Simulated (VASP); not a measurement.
# CdTe (P6_3mc) in VASP: notebook, part 2 of 3

VASP 6.6.1. The steps go on from the part before.

### Step 4. Band structure, r2SCAN

INCAR reads:

```
PREC = Accurate ; ENCUT = 520
EDIFF = 1E-7 ; ISMEAR = 0
SIGMA = 0.02 ; LREAL = F
LASPH = T ; NELM = 60
ALGO = Normal ; ISIF = 2
LWAVE = F ; LCHARG = F
METAGGA = R2SCAN ; LMIXTAU = T
NBANDS = 26
```

KPOINTS reads:

```
Automatic mesh
0
Gamma
  8 8 4
```

POSCAR reads:

```
CdTe
1.0
    4.6332671542      0.0000000000      0.0000000000
   -2.3166335771      4.0125270580      0.0000000000
    0.0000000000      0.0000000000      7.6024321800
Te Cd
2 2
Direct
    0.6666666667      0.3333333333      0.8746354400
    0.3333333333      0.6666666667      0.3746354400
    0.6666666667      0.3333333333      0.5003645600
    0.3333333333      0.6666666667      0.0003645600
```

KPOINTS_OPT reads:

```
path GMKGALHA,LM,KH
15
line-mode
reciprocal
 0.0000000000  0.0000000000  0.0000000000  G
 0.5000000000  0.0000000000  0.0000000000  M

 0.5000000000  0.0000000000  0.0000000000  M
 0.3333333333  0.3333333333  0.0000000000  K

 0.3333333333  0.3333333333  0.0000000000  K
 0.0000000000  0.0000000000  0.0000000000  G

 0.0000000000  0.0000000000  0.0000000000  G
 0.0000000000  0.0000000000  0.5000000000  A

 0.0000000000  0.0000000000  0.5000000000  A
 0.5000000000  0.0000000000  0.5000000000  L

 0.5000000000  0.0000000000  0.5000000000  L
 0.3333333333  0.3333333333  0.5000000000  H

 0.3333333333  0.3333333333  0.5000000000  H
 0.0000000000  0.0000000000  0.5000000000  A

 0.5000000000  0.0000000000  0.5000000000  L
 0.5000000000  0.0000000000  0.0000000000  M

 0.3333333333  0.3333333333  0.0000000000  K
 0.3333333333  0.3333333333  0.5000000000  H
```

Command:

```bash
$ cat potpaw_PBE.64/Te/POTCAR potpaw_PBE.64/Cd/POTCAR > POTCAR
$ mpirun -np 1 vasp_std > vasp.out
```

It took 25 min on 1 thread of AMD EPYC 7R13 (Zen 3), shared host; peak memory 0.37 GiB.

Results (log left out):

| Property | Result |
| --- | --- |
| Free energy | -93.2797 eV |
| Pressure | 0.0 GPa |
| Band gap on the k mesh | 1.20 eV, direct |
| Band gap along the path | 1.20 eV, direct |

Levels at the corners of the path, in eV from the valence-band top:
```tsv
point	band 16	band 17	band 18	band 19	band 20	band 21
Γ	-0.07	0.00	0.00	1.20	2.03	4.97
M	-1.79	-1.36	-0.75	2.78	3.04	4.39
M	-1.79	-1.36	-0.75	2.78	3.04	4.39
K	-1.88	-1.88	-1.70	3.65	4.46	4.46
K	-1.88	-1.88	-1.70	3.65	4.46	4.46
Γ	-0.07	0.00	0.00	1.20	2.03	4.97
Γ	-0.07	0.00	0.00	1.20	2.03	4.97
A	-0.40	-0.40	-0.40	2.41	2.41	5.42
A	-0.40	-0.40	-0.40	2.41	2.41	5.42
L	-1.37	-1.32	-1.32	2.60	2.60	4.19
L	-1.37	-1.32	-1.32	2.60	2.60	4.19
H	-2.39	-1.12	-1.12	3.26	3.26	5.33
H	-2.39	-1.12	-1.12	3.26	3.26	5.33
A	-0.40	-0.40	-0.40	2.41	2.41	5.42
L	-1.37	-1.32	-1.32	2.60	2.60	4.19
M	-1.79	-1.36	-0.75	2.78	3.04	4.39
K	-1.88	-1.88	-1.70	3.65	4.46	4.46
H	-2.39	-1.12	-1.12	3.26	3.26	5.33
```

Caveat: the PAW data sets were made with another functional, which shifts forces and pressure a little; spin-orbit coupling is left out, which moves the levels of the heavy elements.

### Step 5. Band structure, TB-mBJ

POSCAR is that of step 4.

INCAR.step1 reads:

```
PREC = Accurate ; ENCUT = 520
EDIFF = 1E-5 ; ISMEAR = 0
SIGMA = 0.02 ; LREAL = F
LASPH = T ; NELM = 60
ALGO = Normal ; ISIF = 2
LWAVE = T ; LCHARG = F
NBANDS = 26 ; GGA = PE
```

INCAR.step2 reads:

```
PREC = Accurate ; ENCUT = 520
EDIFF = 1E-7 ; ISMEAR = 0
SIGMA = 0.02 ; LREAL = F
LASPH = T ; NELM = 60
ALGO = Normal ; ISIF = 2
LWAVE = F ; LCHARG = F
METAGGA = MBJ ; NBANDS = 26
ISTART = 1
```

KPOINTS is that of step 4.

KPOINTS_OPT is that of step 4.

Potentials or basis: VASP PAW PBE potentials, release 64 (Te, Cd).

Command:

```bash
$ cat potpaw_PBE.64/Te/POTCAR potpaw_PBE.64/Cd/POTCAR > POTCAR
$ cp INCAR.step1 INCAR
$ mpirun -np 1 vasp_std > vasp.out
$ cp INCAR.step2 INCAR
$ mpirun -np 1 vasp_std > vasp.out
```

OUTCAR:

```text
PREC = Accurate
   ENCUT = 520
   EDIFF = 1E-7
   ISMEAR = 0
   LREAL = F
   LASPH = T
   NELM = 60
   ISIF = 2
   METAGGA = MBJ
   ISTART = 1

 ion  position               nearest neighbor table
   1  0.667  0.333  0.875-   4 2.84   4 2.84   4 2.84   3 2.85
   2  0.333  0.667  0.375-   3 2.84   3 2.84   3 2.84   4 2.85
   3  0.667  0.333  0.500-   2 2.84   2 2.84   2 2.84   1 2.85
   4  0.333  0.667  0.000-   1 2.84   1 2.84   1 2.84   2 2.85

  LATTYP: Found a hexagonal cell.
 ALAT       =     4.6332671542
 C/A-ratio  =     1.6408361372

  Lattice vectors:

 A1 = (   4.6332671542,   0.0000000000,   0.0000000000)
 A2 = (  -2.3166335771,   4.0125270580,   0.0000000000)
 A3 = (   0.0000000000,   0.0000000000,   7.6024321800)

Analysis of symmetry for initial positions (statically):
=====================================================================
 Subroutine PRICEL returns:
 Original cell was already a primitive cell.

 Routine SETGRP: Setting up the symmetry group for a
 hexagonal supercell.

 Subroutine GETGRP returns: Found 12 space group operations
 (whereof  6 operations were pure point group operations)
 out of a pool of 24 trial point group operations.

The static configuration has the point symmetry C_3v.
 The point group associated with its full space group is C_6v.

Analysis of symmetry for dynamics (positions and initial velocities):
=====================================================================
 Subroutine PRICEL returns:
 Original cell was already a primitive cell.

 Routine SETGRP: Setting up the symmetry group for a
 hexagonal supercell.

 Subroutine GETGRP returns: Found 12 space group operations
 (whereof  6 operations were pure point group operations)
 out of a pool of 24 trial point group operations.

The dynamic configuration has the point symmetry C_3v.
 The point group associated with its full space group is C_6v.

 Subroutine INISYM returns: Found 12 space group operations
 (whereof  6 operations are pure point group operations),
 and found     1 'primitive' translations

----------------------------------------------------------------------------------------

                                     Primitive cell

  volume of cell :     141.3377

  direct lattice vectors                    reciprocal lattice vectors
     4.633267154  0.000000000  0.000000000     0.215830421  0.124609752  0.000000000
    -2.316633577  4.012527058  0.000000000     0.000000000  0.249219503  0.000000000
     0.000000000  0.000000000  7.602432180     0.000000000  0.000000000  0.131536852

  length of vectors
     4.633267154  4.633267154  7.602432180     0.249219503  0.249219503  0.131536852

  position of ions in fractional coordinates (direct lattice)
     0.666666667  0.333333333  0.874635440
     0.333333333  0.666666667  0.374635440
     0.666666667  0.333333333  0.500364560
     0.333333333  0.666666667  0.000364560

  ion indices of the primitive-cell ions
   primitive index   ion index
                 1           1
                 2           2
                 3           3
                 4           4

[... 24 lines left out ...]
 Found     30 irreducible k-points:

 Following reciprocal coordinates:
            Coordinates               Weight
  0.000000  0.000000  0.000000      1.000000
  0.125000  0.000000  0.000000      6.000000
  0.250000  0.000000  0.000000      6.000000
  0.375000  0.000000  0.000000      6.000000
  0.500000  0.000000  0.000000      3.000000
  0.125000  0.125000  0.000000      6.000000
[... 16 lines left out ...]
  0.250000  0.000000  0.500000      6.000000
  0.375000  0.000000  0.500000      6.000000
 [... further k-points ...]
   k-points           NKPTS =     30   k-points in BZ     NKDIM =     30   number of bands    NBANDS=     26
   number of dos      NEDOS =    301   number of ions     NIONS =      4
   total plane-waves  NPLWV =  77760
   dimension x,y,z NGX =    36 NGY =   36 NGZ =   60
   dimension x,y,z NGXF=    72 NGYF=   72 NGZF=  120
   ions per type =               2   2
   NGX,Y,Z   is equivalent  to a cutoff of  12.92, 12.92, 13.12 a.u.
   NGXF,Y,Z  is equivalent  to a cutoff of  25.83, 25.83, 26.24 a.u.
 SYSTEM =  unknown system
   PREC   = accura    normal or accurate (medium, high low for compatibility)
   ISTART =      1    job   : 0-new  1-cont  2-samecut
   ICHARG =      0    charge: 1-file 2-atom 10-const
   ISPIN  =      1    spin polarized calculation?
   LNONCOLLINEAR =      F non collinear calculations
   LSORBIT =      F    spin-orbit coupling
   LASPH  =      T    aspherical Exc in radial PAW
   ENCUT  =  520.0 eV  38.22 Ry    6.18 a.u.   8.61  8.61 14.14*2*pi/ulx,y,z
   NELM   =     60;   NELMIN=  2; NELMDL=  0     # of ELM steps
   EDIFF  = 0.1E-06   stopping-criterion for ELM
   LREAL  =      F    real-space projection
   EDIFFG = 0.1E-05   stopping-criterion for IOM
   NSW    =      0    number of steps for IOM
   IBRION =     -1    ionic relax: 0-MD 1-quasi-New 2-CG
   NFREE  =      0    steps in history (QN), initial steepest desc. (CG)
   ISIF   =      2    stress and relaxation
   ISYM   =      2    0-nonsym 1-usesym 2-fastsym
   POTIM  = 0.5000    time-step for ionic-motion
   TEBEG  =    0.0;   TEEND  =   0.0 temperature during run
   PSTRESS=    0.0 pullay stress
   NELECT =      36.0000    total number of electrons
   NUPDOWN=      -1.0000    fix difference up-down
   EMIN   =  10.00;   EMAX   =-10.00  energy-range for DOS
   EFERMI =   0.00;   METHOD = LEGACY
   ISMEAR =     0;   SIGMA  =   0.02  broadening in eV -4-tet -1-fermi 0-gaus
   EFERMI_NEDOS =   21; number of points for ismear=-14 and -15
   IALGO  =     38    algorithm
   IMIX   =      4    mixing-type and parameters
     AMIX     =   0.40;   BMIX     =  1.00
     AMIX_MAG =   1.60;   BMIX_MAG =  1.00
  volume/ion in A,a.u.               =      35.33       238.45
  Fermi-wavevector in a.u.,A,eV,Ry     =   1.037743  1.961049 14.652250  1.076910
  Thomas-Fermi vector in A             =   2.172195
   LORBIT       =      0    0 simple, 1 ext, 2 COOP (PROOUT), +10 PAW based schemes
   METAGGA = MBJ    functional components
   LHFCALC =     F    Hartree Fock is set to
   AEXX    =    0.0000 exact exchange contribution
   IVDW    =     0    specifies the selected vdW correction
   LEPSILON=     F    determine dielectric tensor
   LRPA    =     F    only Hartree local field effects (RPA)
 non-spin polarized calculation
 Gauss-broadening in eV      SIGMA  =   0.02
  energy-cutoff  :      520.00
  volume of cell :      141.34
 maximum number of plane-waves:      3833
 NGX is ok and might be reduce to    36
   NGX = 17   NGY = 17   NGZ = 29

 number of electron      36.0000005 magnetization

 Free energy of the ion-electron system (eV)
  ---------------------------------------------------
  ext. energy  EPLUGINS =         0.00000000
  ---------------------------------------------------
  free energy    TOTEN  =      1187.04777348 eV

  energy without entropy =     1187.04777348  energy(sigma->0) =     1187.04777348

 E-fermi :   2.2105     XC(G=0):  -7.3709

 val. band max:        2.1111702510   @ k =   0.0000   0.0000   0.0000
 cond. band min:       3.8648324701   @ k =   0.0000   0.0000   0.0000
 fundamental gap:      1.7536622191
 Fermi energy:         2.2105303032

 k-point     1 :       0.0000    0.0000    0.0000
  band No.  band energies     occupation
      1      -8.5970      2.00000
      2      -8.3037      2.00000
      3      -6.1147      2.00000
      4      -6.1103      2.00000
      5      -6.1103      2.00000
      6      -6.0696      2.00000
[... 685 lines left out ...]
     25       9.6799      0.00000
     26       9.6799      0.00000

 [... further k-points ...]

------------------------ aborting loop because EDIFF is reached ----------------------------------------

  FORCE on cell =-STRESS in cart. coord.  units (eV):
  Direction    XX          YY          ZZ          XY          YZ          ZX
  --------------------------------------------------------------------------------------
  -------------------------------------------------------------------------------------
  Total      -31.1645218    -31.1645218    -31.2353234      0.0000000     -0.0000000      0.0000000
  in kB     -353.2752227   -353.2752227   -354.0778163      0.0000000     -0.0000000      0.0000000
  external PRESSURE =    -353.5427539 kB  Pullay stress =       0.0000000 kB

 VOLUME and BASIS-vectors are now :
 -----------------------------------------------------------------------------
  energy-cutoff  :      520.00
  volume of cell :      141.34
      direct lattice vectors                 reciprocal lattice vectors
     4.633267154  0.000000000  0.000000000     0.215830421  0.124609752  0.000000000
    -2.316633577  4.012527058  0.000000000     0.000000000  0.249219503  0.000000000
     0.000000000  0.000000000  7.602432180     0.000000000  0.000000000  0.131536852

 POSITION                                       TOTAL-FORCE (eV/Angst)
 -----------------------------------------------------------------------------------
      2.31663      1.33751      6.64936         0.000000     -0.000000      0.016873
     -0.00000      2.67502      2.84814         0.000000      0.000000      0.016873
      2.31663      1.33751      3.80399        -0.000000      0.000000     -0.016873
     -0.00000      2.67502      0.00277        -0.000000     -0.000000     -0.016873
 -----------------------------------------------------------------------------------
    total drift:                                0.000000      0.000001     -0.070535

  FREE ENERGIE OF THE ION-ELECTRON SYSTEM (eV)
  ---------------------------------------------------
  free  energy   TOTEN  =      1187.0477734848 eV

  energy  without entropy=     1187.0477734848  energy(sigma->0) =     1187.04777348
```

Run time: 15 min. Hardware: 1 thread of AMD EPYC 7R13 (Zen 3), shared host; peak memory 0.36 GiB.

Results:

- Band gap on the k mesh: 1.75 eV, direct
- Band gap along the path: 1.75 eV, direct

Levels at the corners of the path, in eV from the valence-band top:
| point | band 15 | band 16 | band 17 | band 18 | band 19 | band 20 | band 21 | band 22 |
| --- | --- | --- | --- | --- | --- | --- | --- | --- |
| Γ | -0.67 | -0.06 | 0.00 | 0.00 | 1.75 | 2.45 | 5.17 | 5.17 |
| M | -2.30 | -1.58 | -1.17 | -0.66 | 3.16 | 3.35 | 4.70 | 5.70 |
| M | -2.30 | -1.58 | -1.17 | -0.66 | 3.16 | 3.35 | 4.70 | 5.70 |
| K | -2.57 | -1.65 | -1.65 | -1.49 | 4.11 | 4.59 | 4.59 | 6.82 |
| K | -2.57 | -1.65 | -1.65 | -1.49 | 4.11 | 4.59 | 4.59 | 6.82 |
| Γ | -0.67 | -0.06 | 0.00 | 0.00 | 1.75 | 2.45 | 5.17 | 5.17 |
| Γ | -0.67 | -0.06 | 0.00 | 0.00 | 1.75 | 2.45 | 5.17 | 5.17 |
| A | -0.35 | -0.35 | -0.35 | -0.35 | 2.81 | 2.81 | 5.54 | 5.54 |
| A | -0.35 | -0.35 | -0.35 | -0.35 | 2.81 | 2.81 | 5.54 | 5.54 |
| L | -1.21 | -1.21 | -1.16 | -1.16 | 3.01 | 3.01 | 4.45 | 4.45 |
| L | -1.21 | -1.21 | -1.16 | -1.16 | 3.01 | 3.01 | 4.45 | 4.45 |
| H | -2.09 | -2.09 | -0.99 | -0.99 | 3.56 | 3.56 | 5.69 | 5.69 |
| H | -2.09 | -2.09 | -0.99 | -0.99 | 3.56 | 3.56 | 5.69 | 5.69 |
| A | -0.35 | -0.35 | -0.35 | -0.35 | 2.81 | 2.81 | 5.54 | 5.54 |
| L | -1.21 | -1.21 | -1.16 | -1.16 | 3.01 | 3.01 | 4.45 | 4.45 |
| M | -2.30 | -1.58 | -1.17 | -0.66 | 3.16 | 3.35 | 4.70 | 5.70 |
| K | -2.57 | -1.65 | -1.65 | -1.49 | 4.11 | 4.59 | 4.59 | 6.82 |
| H | -2.09 | -2.09 | -0.99 | -0.99 | 3.56 | 3.56 | 5.69 | 5.69 |

Caveat: the PAW data sets were made with another functional, which shifts forces and pressure a little; spin-orbit coupling is left out, which moves the levels of the heavy elements.

(Continued in part 3 of 3.)
